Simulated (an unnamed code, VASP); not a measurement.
## One calculation of AlCo3, two programs

```
Co Al
1.0
     3.52663    0.00000    0.00000
     0.00000    3.52663    0.00000
     0.00000    0.00000    3.52663
Co Al
3 1
Cartesian
  0.0000 1.7633 1.7633
  1.7633 0.0000 1.7633
  1.7633 1.7633 0.0000
  0.0000 0.0000 0.0000
```

The cell comes from a database or a generator and needn't be the stable form of this composition.

Alike in both runs: task single point; functional PBEsol; k mesh 8 × 8 × 8; occupations fermi-dirac, width 0.05 eV; collinear spin.

|  | VASP | unnamed code |
| --- | --- | --- |
| version | VASP 6.6.1 | unnamed code |
| potentials or method | VASP PAW PBE potentials, release 64 (Co, Al) | unnamed-code PAW |
| plane-wave cutoff (eV) | 520 | 420 |
| valence electrons in the cell | 30 | 54 |

```tsv
	VASP	unnamed code	unnamed code less VASP
gap on the k mesh at the Fermi level (eV)	none	none	-
pressure (GPa)	0.2	0.5	+0.31
net moment per atom (μB)	0.94	0.95	+0.005
size of the moment on the site where the two differ most (μB)	1.29	1.31	+0.025
```

Site moments also hang on the region over which each program counts them. A gap of «none» marks a metal or a gap that the smearing closes. With one functional, cell and mesh, what is left measures potentials, basis and numerics. The two sets of potentials don't hold the same shells in valence.

Caveats: the PAW data sets were made with another functional, which shifts forces and pressure a little (VASP); the PAW data sets come from PBE, with cores solved anew for the run's functional, which leaves a small shift of forces and pressure (unnamed code).

Time and hardware:

- unnamed code: 7.3 s of wall time on 1 thread of an Intel Xeon at 2.3 GHz, started by `dft run input.yaml --threads 1 --pin off --max-ram 3584MiB --backend cpu --events-out ev --progress --plain --runs-dir out`.

Each run was timed once on a shared host, so it is rough. A run may also have computed things that aren't shown. The unnamed code was a development build. These times show the scale of the cost.
